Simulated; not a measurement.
# CsBr: changing the functional

The cell as given:

Symmetry: Fm-3m, No. 225, cubic system. Conventional cell: a = 7.322 Å, b = 7.322 Å, c = 7.322 Å, α = 90.00°, β = 90.00°, γ = 90.00°. Cs (site symmetry m-3m) has 6 Br at 3.66 Å as nearest neighbours. Br (site symmetry m-3m) has 6 Cs at 3.66 Å as nearest neighbours.

The cell comes from a database or a generator and needn't be the stable form of this composition.

Kept alike: task relaxation of cell and atoms; k mesh 6 × 6 × 6; occupations fermi-dirac, width 0.05 eV; no spin polarisation. Program: an electronic-structure code, all-electron LAPW, scalar-relativistic. The mesh is that of the run's cell of 2 atoms. No spin-orbit coupling.

| run | band gap (eV) | volume (Å³/atom) |
| --- | --- | --- |
| A | 4.334 | 46.571 |
| B | 4.084 | 54.020 |
| C | 4.232 | 43.344 |

Spin-orbit coupling, left out here, moves the band edges of heavy atoms and can close or invert small gaps. Gaps hold for each row's own relaxed cell. The relaxations keep at least the cell's symmetry (Fm-3m). Relaxations stop with a little pressure left, so the last digits of a volume or edge aren't settled. A gap read on the mesh alone can miss an edge between its points.

Question: The runs differ in the functional alone: BLYP; LDA; PBEsol. Which run is which?

Answer: Run A is PBEsol; run B is BLYP; run C is LDA. The band gap runs from 4.084 (BLYP) to 4.334 eV (PBEsol). The volume runs from 43.344 (LDA) to 54.020 Å³/atom (BLYP).

Wall-clock times with 2 atoms in the input: PBEsol cell relaxation, 20 s; BLYP cell relaxation, 22 s; LDA cell relaxation, 23 s. They ran on one thread of Arm Neoverse N1. Launch command: `dft run input.yaml --threads 1 --pin off --max-ram 3072MiB --backend cpu --events-out ev --progress --plain --runs-dir out`. The times give a sense of scale, and aren't a controlled comparison. The hosts were shared, and the program was a development build.
